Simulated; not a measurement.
**YSi₂Os₂: enthalpy under pressure, worked through**

Computed with DFT PBEsol, scalar-relativistic, plane waves, PAW. (420 eV cutoff, 12×12×12 k-mesh, Gaussian smearing of 0.10 eV, no spin polarisation)

The relaxed crystal:

```
CELL_PARAMETERS angstrom
-2.06347 2.06347 4.81894
2.06347 -2.06347 4.81894
2.06347 2.06347 -4.81894
ATOMIC_POSITIONS crystal
Y 0.00000 0.00000 0.00000
Si 0.37269 0.37269 0.00000
Si 0.62731 0.62731 0.00000
Os 0.75000 0.25000 0.50000
Os 0.25000 0.75000 0.50000
```

Cell and atoms were relaxed at each target pressure within the start's symmetry (I4/mmm), at zero temperature; other phases can be more stable under pressure. H = E + PV with P the target; E is the free energy at the smearing used, whose derivative the pressure is, per atom and counted from zero pressure. The mesh named is that at zero pressure; some other pressures ran on another.

Spin–orbit coupling is left out, which can shift energies with elements as heavy as these.

| P (GPa) | V (Å³/atom) | E − E0 (meV) | H − H0 (meV) |
| --- | --- | --- | --- |
| 0 | 16.415 | 0.0 | 0.0 |
| 1 | 16.326 | 0.3 | 102.2 |
| 4 | 16.072 | 4.2 | 405.4 |
| 12 | 15.489 | 32.8 | 1192.8 |
| 25 | 14.746 | 117.1 | 2418.0 |
| 50 | 13.710 | 354.7 | 4633.2 |
| 90 | 12.566 | 845.0 | 7903.9 |

Thermodynamics gives dH/dP = V along a relaxed path. Integrate V over P by the trapezoid rule and compare with the computed enthalpies.

With 1 eV/Å³ = 160.22 GPa, each step adds the mean volume times ΔP / 160.22:
| P (GPa) | ∫V dP (meV) | H − H0 (meV) | difference (meV) |
| --- | --- | --- | --- |
| 1 | 102.2 | 102.2 | 0.0 |
| 4 | 405.5 | 405.4 | 0.1 |
| 12 | 1193.4 | 1192.8 | 0.6 |
| 25 | 2420.0 | 2418.0 | 2.1 |
| 50 | 4640.1 | 4633.2 | 6.9 |
| 90 | 7920.2 | 7903.9 | 16.3 |

V(P) curves upward, so the trapezoid rule runs high; integrating a smooth curve through the same points (P as a polynomial of degree 4 in ln V) puts that excess at about 15.6 meV at 90 GPa, against the 16.3 meV found.

At 90 GPa, how much of the enthalpy change is stored energy and how much is the PV term?

E rises by 845 meV/atom and PV is 90 × 12.566 / 160.22 = 7059 meV/atom, so PV makes 89 % of ΔH. So between rival structures at high pressure a small difference in volume can outweigh the difference in energy: 1 % of this volume is worth 70.6 meV/atom at this pressure.

What bulk modulus do the lowest pressures give?

From the pressures that the runs reached, -1.00 GPa (16.506 Å³) and 0.98 GPa (16.326 Å³), B = −ΔP/Δln V = 1.98 / 0.0110 = 181 GPa, a mean over that range.

Cost: 8 of the runs behind this (inputs of 5 atoms) needed 96 s to 2.3 min of wall time each (median 1.8 min), on one thread of Arm Neoverse V2. Of these: PBEsol cell relaxation, 97 s. Launch command: `dft run input.yaml --threads 1 --pin off --max-ram 2560MiB --backend cpu --events-out ev --progress --plain --runs-dir out`. The hosts were shared, so the times are rough. The program was a development build.
